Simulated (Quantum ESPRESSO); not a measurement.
# Ba (Im-3m) in Quantum ESPRESSO: further runs

One crystal, Ba, is run at these levels: AM05, r2SCAN; tasks: single point, equation of state, band structure.

Everything below comes from runs of Quantum ESPRESSO 7.5. Logs are shortened: lines on timing, memory, paths and dates and some standing lists are left out, and cuts for length are marked.

### 1 Starting point

Symmetry: Im-3m, No. 229, cubic system. Conventional cell: a = 5.013 Å, b = 5.013 Å, c = 5.013 Å, α = 90.00°, β = 90.00°, γ = 90.00°. Around Ba (site symmetry m-3m) lie 8 Ba at 4.34 Å.

### 2 Single point, AM05, spin-orbit coupling, no magnetisation, 59.21 Å³/atom

The input, pw.in:

```
&CONTROL
  calculation = 'scf'
  prefix = 'pwscf'
  outdir = './tmp'
  pseudo_dir = './pseudo'
  tprnfor = .true.
  tstress = .true.
  disk_io = 'nowf'
/
&SYSTEM
  ibrav = 0
  nat = 1
  ntyp = 1
  ecutwfc = 44
  nbnd = 20
  input_dft = 'XC-000I-000I-120L-135L-000I-000I'
  occupations = 'smearing'
  smearing = 'fd'
  degauss = 0.00367493
  noncolin = .true.
  lspinorb = .true.
/
&ELECTRONS
  conv_thr = 2d-10
  electron_maxstep = 120
  mixing_beta = 0.5
/
ATOMIC_SPECIES
Ba   137.3270 Ba.upf
CELL_PARAMETERS angstrom
  -2.4553325815    2.4553325815    2.4553325815
   2.4553325815   -2.4553325815    2.4553325815
   2.4553325815    2.4553325815   -2.4553325815
ATOMIC_POSITIONS crystal
Ba     0.0000000000    0.0000000000    0.0000000000
K_POINTS automatic
8 8 8 0 0 0
```

Potentials or basis: PseudoDojo 0.4 FR PBE standard.

Run with:

```sh
$ OMP_NUM_THREADS=1 pw.x -in pw.in > pw.out
```

pw.out:

```text
This program is part of the open-source Quantum ESPRESSO suite
     for quantum simulation of materials; please cite
         "P. Giannozzi et al., J. Phys.:Condens. Matter 21 395502 (2009);
         "P. Giannozzi et al., J. Phys.:Condens. Matter 29 465901 (2017);
         "P. Giannozzi et al., J. Chem. Phys. 152 154105 (2020);
     in publications or presentations arising from this work. More details at

     IMPORTANT: XC functional enforced from input :
     Exchange-correlation= XC-000I-000I-120L-135L-000I-000I
                           (   0   0 120 135   0   0   0)
     Any further DFT definition will be discarded
     Please, verify this is what you really want

     Message from routine setup:
     using ibrav=0 with symmetry is DISCOURAGED, use correct ibrav instead

     G-vector sticks info
     --------------------
     sticks:   dense  smooth     PW     G-vecs:    dense   smooth      PW
     Sum         841     841    291                15683    15683    3151

     Using Slab Decomposition

     bravais-lattice index     =            0
     lattice parameter (alat)  =       8.0366  a.u.
     unit-cell volume          =     399.5651 (a.u.)^3
     number of atoms/cell      =            1
     number of atomic types    =            1
     number of electrons       =        10.00
     number of Kohn-Sham states=           20
     kinetic-energy cutoff     =      44.0000  Ry
     charge density cutoff     =     176.0000  Ry
     scf convergence threshold =      2.0E-10
     mixing beta               =       0.5000
     number of iterations used =            8  plain     mixing
     Exchange-correlation= XC-000I-000I-120L-135L-000I-000I
                           (   0   0 120 135   0   0   0)
     Non magnetic calculation with spin-orbit

     celldm(1)=   8.036553  celldm(2)=   0.000000  celldm(3)=   0.000000
     celldm(4)=   0.000000  celldm(5)=   0.000000  celldm(6)=   0.000000

     crystal axes: (cart. coord. in units of alat)
               a(1) = (  -0.577350   0.577350   0.577350 )
               a(2) = (   0.577350  -0.577350   0.577350 )
               a(3) = (   0.577350   0.577350  -0.577350 )

     reciprocal axes: (cart. coord. in units 2 pi/alat)
               b(1) = ( -0.000000  0.866025  0.866025 )
               b(2) = (  0.866025 -0.000000  0.866025 )
               b(3) = (  0.866025  0.866025  0.000000 )

     PseudoPot. # 1 for Ba read from file:
     Ba.upf
     Pseudo is Norm-conserving + core correction, Zval = 10.0
     Generated using ONCVPSP code by D. R. Hamann
     Using radial grid of 1958 points, 10 beta functions with:
                l(1) =   0
                l(2) =   0
                l(3) =   1
                l(4) =   1
                l(5) =   1
                l(6) =   1
                l(7) =   2
                l(8) =   2
                l(9) =   2
               l(10) =   2

     atomic species   valence    mass     pseudopotential
     Ba               10.00   137.32700     Ba( 1.00)

     48 Sym. Ops., with inversion, found

   Cartesian axes

     site n.     atom                  positions (alat units)
         1        Ba     tau(   1) = (   0.0000000   0.0000000   0.0000000  )

     number of k points=    29  Fermi-Dirac smearing, width (Ry)=  0.0037
                       cart. coord. in units 2pi/alat
        k(    1) = (   0.0000000   0.0000000   0.0000000), wk =   0.0019531
        k(    2) = (   0.1082532   0.1082532   0.0000000), wk =   0.0234375
        k(    3) = (   0.2165064   0.2165064   0.0000000), wk =   0.0234375
        k(    4) = (   0.3247595   0.3247595   0.0000000), wk =   0.0234375
        k(    5) = (  -0.4330127  -0.4330127   0.0000000), wk =   0.0117188
        k(    6) = (   0.2165064   0.1082532   0.1082532), wk =   0.0468750
[... 21 lines left out ...]
        k(   28) = (  -0.8660254  -0.1082532  -0.1082532), wk =   0.0234375
        k(   29) = (  -0.8660254  -0.8660254  -0.8660254), wk =   0.0019531

     Dense  grid:    15683 G-vectors     FFT dimensions: (  36,  36,  36)

     WARNING: libxc functional with ID  120 depends
      on external parameters: check the user_guide of
      QE if you need to modify them or to check their
      default values.

     WARNING: libxc functional with ID  135 depends
      on external parameters: check the user_guide of
      QE if you need to modify them or to check their
      default values.

     Initial potential from superposition of free atoms

     starting charge       9.9834, renormalised to      10.0000
     Starting wfcs are   10 randomized atomic wfcs +   10 random wfcs

     Self-consistent Calculation

     iteration #  1     ecut=    44.00 Ry     beta= 0.50
     Davidson diagonalization with overlap
     ethr =  1.00E-02,  avg # of iterations =  8.3

     Threshold (ethr) on eigenvalues was too large:
     Diagonalizing with lowered threshold

     Davidson diagonalization with overlap
     ethr =  1.69E-05,  avg # of iterations =  6.4

     total energy              =     -56.04297024 Ry
     estimated scf accuracy    <       0.00169106 Ry

     iteration #  2     ecut=    44.00 Ry     beta= 0.50
     Davidson diagonalization with overlap
     ethr =  1.69E-05,  avg # of iterations =  1.0

     total energy              =     -56.04308916 Ry
     estimated scf accuracy    <       0.00026322 Ry

     iteration #  3     ecut=    44.00 Ry     beta= 0.50
     Davidson diagonalization with overlap
     ethr =  2.63E-06,  avg # of iterations =  2.9

     total energy              =     -56.04311563 Ry
     estimated scf accuracy    <       0.00001810 Ry
[... 12 lines left out ...]
     total energy              =     -56.04311742 Ry
     estimated scf accuracy    <       0.00000002 Ry

     iteration #  6     ecut=    44.00 Ry     beta= 0.50
     Davidson diagonalization with overlap
     ethr =  1.54E-10,  avg # of iterations =  2.9

     total energy              =     -56.04311743 Ry
     estimated scf accuracy    <          6.5E-09 Ry

     iteration #  7     ecut=    44.00 Ry     beta= 0.50
     Davidson diagonalization with overlap
     ethr =  6.47E-11,  avg # of iterations =  1.6

     End of self-consistent calculation

          k = 0.0000 0.0000 0.0000 (  1961 PWs)   bands (ev):

   -22.3214 -22.3214  -8.7357  -8.7357  -6.6396  -6.6396  -6.6396  -6.6396
     3.5480   3.5480   8.2100   8.2100   8.2100   8.2100   8.2968   8.2968
     9.7604   9.7604   9.7604   9.7604

          k = 0.1083 0.1083 0.0000 (  1968 PWs)   bands (ev):

   -22.3130 -22.3130  -8.7664  -8.7664  -6.7134  -6.7134  -6.6538  -6.6538
     3.8564   3.8564   7.9865   7.9865   8.0655   8.0655   8.5605   8.5605
     9.4322   9.4322   9.7336   9.7336

          k = 0.2165 0.2165 0.0000 (  1972 PWs)   bands (ev):

   -22.2926 -22.2926  -8.8427  -8.8427  -6.8789  -6.8789  -6.6867  -6.6867
     4.6158   4.6158   7.5157   7.5157   7.5234   7.5234   9.4633   9.4633
     9.4911   9.4911   9.7996   9.7996

          k = 0.3248 0.3248 0.0000 (  1974 PWs)   bands (ev):

   -22.2720 -22.2720  -8.9222  -8.9222  -7.0289  -7.0289  -6.7176  -6.7176
     5.2620   5.2620   7.1458   7.1458   7.4274   7.4274   9.7569   9.7569
    10.0853  10.0853  10.8524  10.8524

          k =-0.4330-0.4330 0.0000 (  1966 PWs)   bands (ev):

   -22.2635 -22.2635  -8.9560  -8.9560  -7.0869  -7.0869  -6.7299  -6.7299
     5.3942   5.3942   7.0116   7.0116   7.7479   7.7479   9.7468   9.7468
    10.3659  10.3660  11.9640  11.9641

          k = 0.2165 0.1083 0.1083 (  1979 PWs)   bands (ev):

   -22.2986 -22.2986  -8.8196  -8.8196  -6.8266  -6.8266  -6.6839  -6.6839
     4.4049   4.4049   7.6219   7.6219   7.6778   7.6778   9.1756   9.1756
     9.2260   9.2260   9.9663   9.9663

          k = 0.3248 0.2165 0.1083 (  1974 PWs)   bands (ev):

   -22.2781 -22.2781  -8.8962  -8.8962  -6.9728  -6.9728  -6.7283  -6.7283
     5.2056   5.2056   7.1569   7.1569   7.3377   7.3377   9.3661   9.3661
    10.2077  10.2077  10.3867  10.3867

          k = 0.4330 0.3248 0.1083 (  1971 PWs)   bands (ev):
[... 35 lines left out ...]
          k = 0.0000 0.0000 0.2165 (  1978 PWs)   bands (ev):

   -22.3049 -22.3049  -8.7943  -8.7943  -6.7485  -6.7485  -6.7009  -6.7009
     4.1505   4.1505   8.0670   8.0670   8.1302   8.1302   8.5197   8.5197
     8.6243   8.6243  10.1756  10.1756

          k = 0.4330 0.3248 0.3248 (  1967 PWs)   bands (ev):

   -22.2606 -22.2606  -8.9561  -8.9561  -7.0389  -7.0389  -6.8569  -6.8569
     6.4625   6.4625   6.8462   6.8462   7.0500   7.0500  10.2475  10.2475
    10.3858  10.3858  11.1572  11.1572

          k = 0.0000-0.1083 0.3248 (  1977 PWs)   bands (ev):

   -22.2853 -22.2853  -8.8638  -8.8638  -6.8922  -6.8922  -6.7432  -6.7432
     4.8789   4.8789   7.4791   7.4791   7.7807   7.7807   8.5807   8.5807
     9.3520   9.3520  10.3882  10.3882

          k = 0.0000-0.2165 0.4330 (  1974 PWs)   bands (ev):

   -22.2655 -22.2655  -8.9362  -8.9362  -7.0333  -7.0333  -6.7725  -6.7725
     5.5302   5.5302   7.1239   7.1239   7.4487   7.4487   8.9595   8.9595
    10.3715  10.3715  10.7356  10.7356

          k = 0.1083-0.1083 0.4330 (  1967 PWs)   bands (ev):

   -22.2664 -22.2664  -8.9272  -8.9272  -6.9991  -6.9991  -6.8038  -6.8038
     5.5947   5.5947   6.9260   6.9260   7.7424   7.7424   8.7061   8.7061
    10.0285  10.0285  10.5071  10.5071

          k =-0.8660-0.3248-0.3248 (  1960 PWs)   bands (ev):

   -22.2573 -22.2573  -8.9670  -8.9670  -7.0887  -7.0887  -6.7837  -6.7837
     5.6631   5.6631   7.2848   7.2848   7.3347   7.3347   8.8730   8.8730
    10.6859  10.6859  11.8457  11.8457

          k =-0.7578-0.2165-0.3248 (  1959 PWs)   bands (ev):

   -22.2529 -22.2529  -8.9726  -8.9726  -7.0796  -7.0796  -6.8360  -6.8360
     6.0438   6.0438   6.7945   6.7945   7.4179   7.4179   8.9739   8.9739
    10.2844  10.2844  11.8551  11.8551

          k =-0.6495-0.2165-0.2165 (  1974 PWs)   bands (ev):

   -22.2477 -22.2477  -8.9866  -8.9866  -7.0970  -7.0970  -6.8655  -6.8655
     6.5722   6.5722   6.6658   6.6658   6.8577   6.8577   9.8093   9.8093
     9.9310   9.9310  11.7617  11.7617

          k = 0.4330 0.4330 0.4330 (  1956 PWs)   bands (ev):

   -22.2595 -22.2595  -8.9578  -8.9578  -6.9623  -6.9623  -6.9623  -6.9623
     6.7628   6.7628   6.9696   6.9696   6.9696   6.9696  10.4447  10.4447
    10.4793  10.4793  10.4793  10.4793

          k = 0.0000 0.0000 0.4330 (  1974 PWs)   bands (ev):

   -22.2676 -22.2676  -8.9168  -8.9168  -6.9413  -6.9413  -6.8523  -6.8523
     5.4908   5.4908   7.0536   7.0536   8.2270   8.2270   8.3364   8.3364
     9.4145   9.4145  10.2039  10.2039

          k = 0.0000-0.1083 0.5413 (  1970 PWs)   bands (ev):

   -22.2498 -22.2498  -8.9727  -8.9727  -7.0404  -7.0404  -6.8985  -6.8985
     6.0113   6.0113   6.5277   6.5277   8.2721   8.2721   8.5396   8.5396
    10.1119  10.1119  10.5151  10.5151

          k =-0.8660-0.2165-0.2165 (  1958 PWs)   bands (ev):

   -22.2423 -22.2423  -8.9966  -8.9966  -7.0873  -7.0873  -6.9082  -6.9082
     6.0655   6.0655   6.5137   6.5137   8.1941   8.1941   8.3581   8.3581
    10.9929  10.9929  11.6433  11.6433

          k =-0.7578-0.1083-0.2165 (  1960 PWs)   bands (ev):

   -22.2380 -22.2380  -9.0057  -9.0057  -7.0831  -7.0831  -6.9467  -6.9467
     6.1819   6.1819   6.2242   6.2242   8.0006   8.0006   9.4395   9.4395
    10.1737  10.1737  11.8286  11.8287

          k = 0.0000-0.0000 0.6495 (  1954 PWs)   bands (ev):

   -22.2339 -22.2339  -9.0129  -9.0129  -7.0508  -7.0508  -7.0075  -7.0075
     6.0221   6.0221   6.0448   6.0448   9.1669   9.1669   9.3634   9.3634
     9.9224   9.9224  10.6355  10.6355

          k =-0.8660-0.1083-0.1083 (  1938 PWs)   bands (ev):

   -22.2273 -22.2273  -9.0305  -9.0305  -7.0784  -7.0784  -7.0258  -7.0258
     5.8699   5.8699   5.9177   5.9177   9.3303   9.3303   9.5995   9.5995
    10.9739  10.9739  11.4592  11.4593

          k =-0.8660-0.8660-0.8660 (  1926 PWs)   bands (ev):

   -22.2211 -22.2211  -9.0457  -9.0457  -7.0726  -7.0726  -7.0726  -7.0726
     5.7000   5.7000   5.7000   5.7000  10.5537  10.5537  11.0944  11.0944
    11.0944  11.0945  11.3433  11.3433

     the Fermi energy is     6.2940 ev

!    total energy              =     -56.04311743 Ry
     estimated scf accuracy    <          1.8E-10 Ry
     smearing contrib. (-TS)   =      -0.00053776 Ry
     internal energy E=F+TS    =     -56.04257967 Ry

     The total energy is F=E-TS. E is the sum of the following terms:
     one-electron contribution =     -11.88732359 Ry
     hartree contribution      =       8.16572529 Ry
     xc contribution           =     -13.10431021 Ry
     ewald contribution        =     -39.21667116 Ry

     convergence has been achieved in   7 iterations

     Forces acting on atoms (cartesian axes, Ry/au):

     atom    1 type  1   force =     0.00000000    0.00000000    0.00000000

     Total force =     0.000000     Total SCF correction =     0.000000

     Computing stress (Cartesian axis) and pressure

          total   stress  (Ry/bohr**3)                   (kbar)     P=        2.43
   0.00001652  -0.00000000  -0.00000000            2.43       -0.00       -0.00
  -0.00000000   0.00001652  -0.00000000           -0.00        2.43       -0.00
  -0.00000000  -0.00000000   0.00001652           -0.00       -0.00        2.43

=------------------------------------------------------------------------------=
   JOB DONE.
=------------------------------------------------------------------------------=
```

Wall time 35 s (1 thread of Arm Neoverse V1, shared host); peak memory 0.1 GiB.

Results:

| Item | Value |
| --- | --- |
| Free energy | -762.5055 eV |
| Pressure | 0.2 GPa |
| Band gap on the k mesh | none (metal or under the smearing width) |

Caveat: the potentials were made for another functional, which shifts forces and pressure.

(Part 1 of 2 ends here.)
